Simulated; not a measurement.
The system is Ti.

```
CELL_PARAMETERS angstrom
4.56737 0.00000 0.00000
-2.28369 3.95546 0.00000
0.00000 0.00000 2.82624
ATOMIC_POSITIONS crystal
Ti 0.66667 0.33333 0.50000
Ti 0.33333 0.66667 0.50000
Ti 0.00000 0.00000 0.00000
```

This isn't the form of Ti at room conditions, which is hcp.

Base run:

* Program: an electronic-structure code
* Functional: PBEsol
* Potentials or basis: built-in PAW
* Cutoff: 420 eV
* Density cutoff: 1680 eV
* k mesh: 7 × 7 × 9
* Occupations: fermi-dirac, width 0.05 eV
* Spin: no spin polarisation
* Hubbard terms: Ti d U = 8 eV

Its results: band gap on the k mesh none (metal or under the smearing width); pressure 36.2 GPa.

**Question.** The run is repeated on the same cell with these changes: hubbard terms from Ti d U = 8 eV to Ti d U = 6 eV. What comes out?

**Answer.** Band gap on the k mesh none (metal or under the smearing width); pressure 7.1 GPa.

Caveats: U without spin polarisation on a metal has little footing; the PAW data sets come from PBE, with cores solved anew for the run's functional, which leaves a small shift of forces and pressure; the U is typed as a test and isn't derived for this compound; the pressure on the cell as given is tens of GPa (some runs).

Not every run made on this cell is shown here.

Of two timed runs behind this (PBEsol+U single point; inputs of 3 atoms), the shorter took 3.3 s of wall time and the longer 20 s, on 2 threads of Arm Neoverse V2. Launch command: `dft run input.yaml --threads 2 --pin off --max-ram 5632MiB --backend cpu --events-out ev --progress --plain --runs-dir out`. The hosts were shared with other jobs. The program was a development build.
